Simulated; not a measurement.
The structure is an experimental refinement, used without relaxation.

KYS2: DFT, PBE, PAW with the program's default frozen-core files, scalar-relativistic.

```yaml
crystal:
  lattice:
    - [2.0108004841, 1.1609362008, 7.29467]
    - [-2.0108004841, 1.1609362008, 7.29467]
    - [0.0, -2.3218724016, 7.29467]
  atoms:
    - { symbol: K, position: [0.0, 0.0, 0.0] }
    - { symbol: "Y", position: [0.5, 0.5, 0.5] }
    - { symbol: S, position: [0.23444, 0.23444, 0.23444] }
    - { symbol: S, position: [0.76556, 0.76556, 0.76556] }
kpoints:
  mp_grid: { grid: [9, 9, 9] }
  band_path:
    path:
      - [0.0, 0.0, 0.0]
      - [0.5, 0.5, 0.5]
      - [0.8164478246, 0.1835521754, 0.5]
      - [0.5, -0.1835521754, 0.1835521754]
      - [0.5, 0.0, 0.0]
      - [0.0, 0.0, 0.0]
      - [0.3417760877, -0.3417760877, 0.0]
      - [0.6582239123, 0.0, 0.3417760877]
      - [0.5, 0.0, 0.5]
    npoints: 8
scf:
  occupations: { method: fermi_dirac, width: 0.01 }
hamiltonian:
  xc: pbe
  pseudopotentials: { kind: paw }
output:
  forces: true
  stress: true
  eigenvalues: true
  efg: { contact_densities: true }
  populations: true
  bader: true
  dos: { projected: true, de: 0.2, e_range: [-14, 8] }
```

Output:

```
basis.fft_grid_basis auto: the FFT boxes are laid along the combinations [[1, 0, -1], [0, 1, -1], [0, 0, 1]] of the cell's own vectors, 4.022, 4.022 and 7.655 Å long. The dense box has 27×27×54 points. Along the cell's own vectors, as sized, it would have 54×54×54, 4.00 times as many. Of the 12 symmetry operations that the crystal satisfies within crystal.symmetry.tolerance (time reversal apart; of a slab, those that keep its plane) the dense box along the cell's own vectors carries 12, and the one as laid loses 8 of those. basis.fft_grid_basis: typed keeps the cell's own vectors: state it where this run's energies or levels are differenced outside the engine with another run's, or held beside a run that keeps those vectors.
Y: output.efg is read without spin–orbit coupling, which moves field gradients at and beside such atoms by some per cent and up to a factor of two; PAW files take it under magnetization.noncollinear and magnetization.spin_orbit
Engine: dft
Pseudopotentials: kind: paw
Pseudopotential: K, paw, valence charge 9, recommended cutoff 420 eV (normal)
Pseudopotential: Y, paw, valence charge 11, recommended cutoff 420 eV (normal)
Pseudopotential: S, paw, valence charge 6, recommended cutoff 420 eV (normal)
Functional definition: PBE
  parameter kappa = 0.804
  parameter beta = 0.06672455060314922
  exchange = pbe_x(kappa = kappa, mu = beta*pi^2/3)
  correlation = pbe_c(beta = beta)
Crystal: 4 atoms, lattice volume = 102.173 Å³
Basis set: ecut = 420 eV, 1999 PW (Γ), FFT grids on a1−a3, a2−a3, a3, exchange–correlation on 54×54×108 points (8 copies of the dense FFT grid, shifted against one another)
Bands: 20, of which v1, the nominal top of the filled ones, is band 16 counted from 1 (15 counted from 0)
Symmetry: 12 space group operations
Space group: R-3m (ITA 166), of the structure as read, at distance tolerance 4.7e-5 Å
k-points: 85 of 729
Non-local potential: K, projectors of the file, l = 0: 3, l = 1: 2, l = 2: 2
Non-local potential: Y, projectors of the file, l = 0: 3, l = 1: 2, l = 2: 2, l = 3: 1
Non-local potential: S, projectors of the file, l = 0: 2, l = 1: 2, l = 2: 2
PAW form: soft (Blöchl's): semilocal exchange-correlation on the pseudo side does not see the compensation charge
PAW one-centre angular grid: K, 110 points (default); XC on 64 Gauss nodes
PAW one-centre angular grid: Y, 590 points (default); XC on 64 Gauss nodes
PAW one-centre angular grid: S, 110 points (default); XC on 64 Gauss nodes
Initial density: superposition of atomic densities (neutral atoms: chi_scale 0, normalization atom), corrected by the library's trained network
Initial wavefunctions: pseudopotential atomic-orbital guess
Functional: x = pbe(κ = 0.804, μ = 0.2195149727645171), c = pbe(β = 0.06672455060314922)
SCF iter   1: F=—  HF=-7198.239487 eV  |F-HF|=—  |Δ(HF+E_count)|=         —  Δρ=6.89e-4  dr2=6.42e-4  ethr=1.77e-3  ⟨swp⟩=6.5  Hψ=8663  notcnv=0
preconditioner: auto → Resta (q_TF=auto, 2.248 Å⁻¹)  ε∞=3.7  [insulator: Δε(μ)=2.328 eV  Ē_g=10.521 eV  σ=0.010 eV  W_gap=1.00  n_scr=22 (ndim 8)  ℏωp=17.2 eV  f_vac=0.026  D(μ)=0.00/eV (n_scr^D=0)  ε∞_Penn≈3.7]
SCF iter   2: F=—  HF=-7198.237598 eV  |F-HF|=—  |Δ(HF+E_count)|=   1.89e-3  Δρ=3.09e-4  dr2=1.16e-4  ethr=2.01e-6  ⟨swp⟩=2.2  Hψ=4117  notcnv=0
SCF iter   3: F=—  HF=-7198.237655 eV  |F-HF|=—  |Δ(HF+E_count)|=   5.70e-5  Δρ=1.08e-4  dr2=1.27e-5  ethr=3.62e-7  ⟨swp⟩=2.0  Hψ=3128  notcnv=0
SCF iter   4: F=—  HF=-7198.237732 eV  |F-HF|=—  |Δ(HF+E_count)|=   7.64e-5  Δρ=4.86e-5  dr2=2.16e-6  ethr=3.96e-8  ⟨swp⟩=2.0  Hψ=2134  notcnv=0
SCF iter   5: F=—  HF=-7198.237734 eV  |F-HF|=—  |Δ(HF+E_count)|=   2.44e-6  Δρ=8.49e-6  dr2=1.10e-7  ethr=6.76e-9  ⟨swp⟩=2.3  Hψ=2746  notcnv=0
SCF iter   6: F=-7198.237734 eV  HF=-7198.237734 eV  |F-HF|=9.97e-9  |Δ(HF+E_count)|=   8.91e-8  Δρ=2.41e-6  dr2=6.44e-9  ethr=3.13e-10  ⟨swp⟩=4.7  Hψ=6689  notcnv=0
SCF 1 converged in 6 iterations: F = -7198.237734 eV  dr2 = 6.44e-9
  greatest PAW one-centre occupation: 0.993 electrons in one spin orbital (limit 2), on the Y atom at site 1 (counted from 0), in its partial waves of l = 0
NSCF: frozen V_eff on 65 k-points
SCF converged after 6 iterations
Free energy (F): -7198.237734 eV
Harris-Foulkes:  -7198.237734 eV  (|F-HF|=9.97e-9)
Internal energy: -7198.237734 eV  (E = F + TS)
E sigma→0 (E₀):  -7198.237734 eV
Fermi energy:    6.824298 eV
--- Per-component energies (eV) ---
  E_band       = -222.906053
  E_kinetic    = 775.532280
  E_local      = -1468.937701  (includes V_loc(G=0)·N_el)
  E_nonlocal   = 118.581337
  E_hartree    = 493.282717
  E_xc         = -505.798881
  E_vxc        = -542.821443  (∫ρ·V_xc dr)
  E_paw        = -4807.734888  (= ΣΔE_a)
  E_vpaw       = -91.827184  (= ΣTr[D̂ρ^β])
  E_aug_tail   = 0.000003  (compensation charges beyond the density's cutoff)
  E_ewald      = -1803.162600
  E_smearing   = -0.000000  (= −TS)
  E_closure    = -0.000000  (closes the sum)
  Σ components = -7198.237734   (vs F -7198.237734, Δ=0.00e0)
--- Forces (eV/Å), atoms counted from 1 ---
  atom   1  K      0.00000000     0.00000000     0.00000000
  atom   2  Y     -0.00000000     0.00000000     0.00000000
  atom   3  S      0.00000000     0.00000000     0.02809183
  atom   4  S      0.00000000    -0.00000000    -0.02809183
  max |Σ_I F_I| component: 3.47e-18 eV/Å
--- Stress (GPa, compression-positive) ---
        1.192400       0.000000      -0.000000
        0.000000       1.192400      -0.000000
       -0.000000      -0.000000       1.125622
  P = ⅓ Tr σ = 1.1701 GPa (11.701 kbar)
--- PAW observables at the nuclei: V_zz in 10²¹ V/m², potentials from the cell's mean, atoms counted from 1 ---
  atom   1  K  V_zz =    -1.856125   η = 0.0000   by run symmetry: allowed
            electrostatic potential = -2066.135890 V   contact ρ = 34767.565729 e/Å³
  atom   2  Y  V_zz =    +1.941800   η = 0.0000   by run symmetry: allowed
            electrostatic potential = -5711.395235 V   contact ρ = 443891.664109 e/Å³
  atom   3  S  V_zz =    -0.022289   η = 0.0000   by run symmetry: allowed
            electrostatic potential = -1633.542703 V   contact ρ = 19764.816572 e/Å³
  atom   4  S  V_zz =    -0.022289   η = 0.0000   by run symmetry: allowed
            electrostatic potential = -1633.542703 V   contact ρ = 19764.816572 e/Å³
--- Band table (eV; the first three rows and the last of 85) ---
  k-point 0: bands = ["-35.7126", "-23.2189", "-15.7878", "-15.6327", "-15.6327", "-6.9002", "-6.6583", "-6.6583", "-5.6902", "-4.6397", "2.7404", "4.0642", "4.0642", "5.3693", "5.6566", "5.6566", "9.1599", "9.1599", "9.3611", "9.6652"]
  k-point 1: bands = ["-35.7112", "-23.2163", "-15.7817", "-15.6577", "-15.6376", "-6.8814", "-6.7085", "-6.6653", "-5.5835", "-4.6835", "2.8759", "3.9282", "4.1056", "5.1538", "5.4134", "5.5121", "9.0652", "9.4067", "9.5194", "10.0920"]
  k-point 2: bands = ["-35.7079", "-23.2096", "-15.7667", "-15.7197", "-15.6502", "-6.8390", "-6.8085", "-6.6830", "-5.3383", "-4.7806", "3.1802", "3.7030", "4.1991", "4.2774", "5.2211", "5.3537", "8.7988", "9.9432", "9.9460", "10.5527"]
  k-point 84: bands = ["-35.7112", "-23.2163", "-15.7813", "-15.6577", "-15.6376", "-6.9461", "-6.7027", "-6.6653", "-5.2950", "-4.9319", "3.2654", "3.7536", "4.1448", "4.9268", "5.1675", "5.4322", "9.0007", "9.4370", "9.7151", "10.5888"]
--- Löwdin populations: 4 sites ---
  site symbol       q [e]
     0      K      8.2702
     1      Y     10.2646
     2      S      6.6690
     3      S      6.6690
  spilling = 0.003979 (of n_electrons = 32.000000)
--- Bader charges: 4 sites ---
  site symbol  charge [e]  shift [e]
     0      K      0.7875     0.0000
     1      Y      1.9569     0.0000
     2      S     -1.3722     0.0000
     3      S     -1.3722     0.0000
  estimated error of the sums over rays = 4.0e-4 e
```

populations.tsv:

```
# site	symbol	l	j	q
# orbitals = lowdin
# n_electrons = 32.000000
# spilling = 0.003979
0	K	0_3S	-	1.986492
0	K	0_4S	-	0.297163
0	K	1_3P	-	5.986544
1	Y	0_4S	-	1.975991
1	Y	0_5S	-	0.470944
1	Y	1_4P	-	5.992578
1	Y	2_4D	-	1.825040
2	S	0_3S	-	1.710094
2	S	1_3P	-	4.958871
3	S	0_3S	-	1.710094
3	S	1_3P	-	4.958871
```

bader_charges.tsv:

```
# site	symbol	x_ang	y_ang	z_ang	partial_charge_e	electrons	volume_ang3	relative_density_drop	shared_charge_e	partial_wave_shift_e
# quadrature_error_electrons = 4.0e-4
0	K	0.0000	0.0000	0.0000	0.78750	18.21250	20.99	-	0.78750	0.00000
1	Y	0.0000	0.0000	10.9420	1.95694	37.04306	14.84	-	1.95694	0.00004
2	S	0.0000	0.0000	5.1305	-1.37221	17.37221	33.17	-	-1.37221	0.00002
3	S	0.0000	0.0000	16.7535	-1.37223	17.37223	33.17	-	-1.37223	0.00002
```

Run time: the run behind this (4 atoms in its input) took 53 s of wall time on one thread (processor not recorded). The program was a development build.
